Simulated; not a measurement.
**MnIr under changes of volume**

One of the cells (13.535 Å³/atom); the others are scaled copies at fixed shape and fractional positions:

```
Ir Mn
1.0
     2.72590    0.00000    0.00000
     0.00000    2.72590    0.00000
     0.00000    0.00000    3.64300
Ir Mn
1 1
Direct
  0.00000 0.00000 0.00000
  0.50000 0.50000 0.50000
```

```yaml
Program: an electronic-structure code
Functional: r2SCAN
Potentials_or_basis: built-in PAW
Cutoff: "500 eV (not typed: the program's choice for these potentials)"
k_mesh: 10 × 10 × 7
Occupations: fermi-dirac, width 0.05 eV
Spin: collinear spin, ferromagnetic start
Starting_moments: "[0.6, 4.0] μB"
```

```tsv
volume (Å³/atom)	energy over the lowest point (meV/atom)	pressure (GPa)	moment (μB per cell)
12.723	?	?	?
12.993	37.73	15.9	3.13
13.264	15.94	10.0	3.16
13.535	3.72	4.8	3.19
13.805	0.00	0.3	3.24
14.076	3.28	-3.6	3.29
14.347	12.47	-7.0	3.34
```

What does the run at 12.723 Å³/atom give?

Energy over the lowest point 69.99 meV/atom; pressure 22.3 GPa; moment 3.08 μB per cell.

Worked out: A Birch-Murnaghan fit of order 3 (a polynomial in V^(-2/3)) to the other rows has its minimum at 13.81 Å³/atom with B0 = V·E''(V) = 212 GPa and B' = 7.4 at fixed shape and positions, which overstates the stiffness. It gives 70.89 meV/atom at 12.723 Å³/atom, against the run's 69.99, and -dE/dV = 23.4 GPa, against 22.3. A parabola through the other rows of the moment, of slope 0.0742 μB per Å³/atom there, extrapolates to 3.11 μB, against the run's 3.08.

Energies are extrapolated to zero smearing.

Caveats: the magnetic or orbital state may not be the lowest; the PAW data sets come from PBE, with cores solved anew for the run's functional, which leaves a small shift of forces and pressure; the starting moments weren't kept.

Timing: 7 timed runs behind this (r2SCAN single point; inputs of 2 atoms) took 16 to 22 s of wall time each (median 18 s), on 2 threads of AMD EPYC (Zen 3). Launch command: `dft run input.yaml --threads 2 --pin off --max-ram 5632MiB --backend cpu --events-out ev --progress --plain --runs-dir out`. The hosts were shared, so the times are rough. The program was a development build.
